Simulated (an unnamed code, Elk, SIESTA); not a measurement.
**CdSe: band gap by level of theory**

**What was measured.** The band gap of CdSe (Cadmoselite) (P6_3mc) is reported as 1.84 eV at 2 K (a printed reference work). The runs below try to reproduce it.

Symmetry: P6_3mc, No. 186, hexagonal system. Conventional cell: a = 4.300 Å, b = 4.300 Å, c = 7.020 Å, α = 90.00°, β = 90.00°, γ = 120.00°. Around Cd (site symmetry 3m) lie 4 Se at 2.61 to 2.70 Å. Se (site symmetry 3m) has 4 Cd at 2.61 to 2.70 Å as nearest neighbours.

| rung | level | program and potentials | cutoff (eV) | k mesh | smearing | spin | core time | chip | band gap (eV) | miss (eV) | notes |
| --- | --- | --- | --- | --- | --- | --- | --- | --- | --- | --- | --- |
| GGA | PBEsol | unnamed code, all-electron LAPW, scalar-relativistic | - | 5 × 5 × 3 | fermi-dirac 0.05 | off | 55 s | Arm Neoverse V2 | 0.57 | -1.27 | - |
| GGA | PBEsol | unnamed code, PAW datasets made for the crystal | 240 | 7 × 7 × 4 | fermi-dirac 0.05 | off | 1.7 min | Intel Xeon Skylake/Cascade Lake | 0.58 | -1.26 | 9 valence electrons an atom on average |
| GGA | PBE | SIESTA, files PseudoDojo fr-pbe-0.4-standard, DZP (energy shift 0.003 Ry; two zetas on semicore shells) | - | 7 × 7 × 4 | fermi-dirac 0.05 | non-collinear, zero start, SOC | - | Intel Xeon Platinum 8488C Sapphire Rapids | 0.81 | -1.03 | atomic basis; 18 valence electrons an atom on average |
| GGA | PBEsol | unnamed code, all-electron LAPW, scalar-relativistic | - | 7 × 7 × 4 | fermi-dirac 0.05 | off | 2.3 min | Intel Xeon Skylake/Cascade Lake | 0.58 | -1.26 | - |
| GGA | PBEsol | unnamed code, all-electron LAPW, inner shells corrected to Dirac's equation | - | 7 × 7 × 4 | fermi-dirac 0.05 | off | 2.4 min | Intel Xeon Skylake/Cascade Lake | 0.58 | -1.26 | - |
| GGA | PBEsol | Elk, all-electron APW+lo | - | 7 × 7 × 4 | fermi-dirac 0.05 | off | - | Arm Neoverse V2 | 0.57 | -1.27 | - |
| LDA | LDA | Elk, all-electron APW+lo | - | 7 × 7 × 4 | fermi-dirac 0.05 | off | - | Arm Neoverse V2 | 0.43 | -1.41 | - |
| GGA | PBEsol | unnamed code, all-electron LAPW, relativistic spinors | - | 5 × 5 × 3 | fermi-dirac 0.05 | SOC, no magnetisation | 5.9 min | Arm Neoverse V2 | 0.46 | -1.38 | - |
| GGA | PBE | unnamed code, PseudoDojo stringent (PBE files) | 1633 | 7 × 7 × 4 | fermi-dirac 0.05 | off | 6 min | Arm Neoverse V1 | 0.70 | -1.14 | 22 valence electrons an atom on average |

Times are single runs on shared hosts and different chips, so they are rough; meshes, cutoffs and the tasks' sizes weigh on the time. Task: band structure. Gaps are the least found on the k mesh or the band path, and a mesh can miss the band edges. Smearing widths are in eV. The cell comes from a database and isn't always the measured one. Meshes differ between rows, which moves values too. All levels ran on this one cell, unrelaxed unless noted. Meshes are those of the run's cell of 4 atoms unless a note names another. Misses use the values as printed. Runs on faulty files, with rough fits or with known faults for this quantity aren't shown.

By rung: LDA 0.43; GGA 0.57 to 0.70; GGA with SOC 0.46; GGA with SOC in atomic bases 0.81 (eV). Measured: 1.84 eV at 2 K (a printed reference work). Closest, coarse meshes and atomic bases left aside, is PBE with the unnamed code, PseudoDojo stringent (PBE files) (-1.14 eV). LDA and GGA gaps fall short mostly because these functionals lack the derivative discontinuity; the runs are for a static lattice, while measurements hold temperature and zero-point motion; rows without SOC leave out spin-orbit coupling, which moves the band edges where heavy atoms are present.
